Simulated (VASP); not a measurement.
YAs: equation of state with PBE

The system is YAs.

```xyz
2
Lattice="0.0000 2.9050 2.9050 2.9050 0.0000 2.9050 2.9050 2.9050 0.0000" Properties=species:S:1:pos:R:3 pbc="T T T"
Y     2.9050    2.9050    2.9050
As    0.0000    0.0000    0.0000
```

```json
{
  "Program": "VASP 6.6.1",
  "Task": "equation of state",
  "Functional": "PBE",
  "Potentials or basis": "VASP PAW PBE potentials, release 64 (Y_sv, As)",
  "Cutoff": "520 eV",
  "k mesh": "8 × 8 × 8",
  "Occupations": "fermi-dirac, width 0.05 eV",
  "Spin": "no spin polarisation"
}
```

```
Equilibrium volume                      : 24.72 Å³/atom
Bulk modulus                            : 76 GPa
Pressure derivative of the bulk modulus : 4.1
```

Energy against volume, from the lowest point:
```csv
volume (Å³/atom),energy (meV/atom)
23.044,29.99
23.535,14.26
24.025,4.46
24.515,0.00
25.006,0.37
25.496,5.09
25.986,13.74
```

All runs of the series together: 2.7 min on 1 thread of Intel(R) Xeon(R) Platinum 8488C (Sapphire Rapids) (shared host).

PBE usually gives volumes a little too large and moduli too small. Zero-point motion and thermal expansion aren't in these numbers.
